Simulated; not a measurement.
**LuNi₂B₂C**

Level of theory: DFT, PBE, scalar-relativistic, collinear spin; plane waves to 420 eV with PAW datasets, 12×12×12 k-mesh, Gaussian smearing of 0.05 eV. The datasets are the program's generated set soft_2.

```
B C Lu Ni
1.0
    -1.73535    1.73535    5.27797
     1.73535   -1.73535    5.27797
     1.73535    1.73535   -5.27797
B C Lu Ni
2 1 1 2
Direct
  0.35862 0.35862 0.00000
  0.64138 0.64138 0.00000
  0.50000 0.50000 0.00000
  0.00000 0.00000 0.00000
  0.75000 0.25000 0.50000
  0.25000 0.75000 0.50000
```

The chain of runs began from a structure of the Materials Project database, expanded in volume; all values here are this work's own. Such entries can be computed or ordered models and not known phases.

Magnetic state: non-magnetic, site spin moments none.

The cell above was scaled in volume, and shape and atoms were relaxed at each volume within its symmetry. Energies are counted from the cell above.

```
V (Å³/atom)  ΔE (meV/atom)  P (GPa)
      10.01           21.0     12.1
      10.17           10.8      8.5
      10.38            2.6      4.0
      10.60            0.0      0.0
      10.81            2.4     -3.6
      11.02            9.4     -6.9
      11.34           27.4    -11.1
      11.66           53.2    -14.8
```

Question: What do the points give for the equilibrium volume, the bulk modulus and its pressure derivative (third-order Birch–Murnaghan)?

Answer: V0 = 10.60 Å³/atom, B0 = 190 GPa, B0′ = 4.3.

B0·V0 = 190.3 GPa × 10.60 Å³ = 12.59 eV/atom sets the scale: near the minimum ΔE ≈ ½ B0 V0 x², with x = V/V0 − 1, and a pressure of 1.9 GPa squeezes the volume by about 1 %. At the ends of the curve: x = −5.5 % predicts 19.0 meV/atom and the run gives 21.0; x = +10.0 % predicts 63.0 meV/atom and the run gives 53.2. Compression costs more and expansion less than the parabola says, since the crystal stiffens as it shrinks; B0′ measures that.

These numbers lack spin–orbit coupling. The run is a metal.

Run times: 8 of the runs behind this (inputs of 6 atoms) took 86 s to 1.9 min of wall time each (median 91 s), on 4 threads of Arm Neoverse V2. Launch command: `dft run input.yaml --threads 4 --pin off --max-ram 7168MiB --backend cpu --events-out ev --progress --plain --runs-dir out`. The hosts were shared with other jobs. The program was a development build.
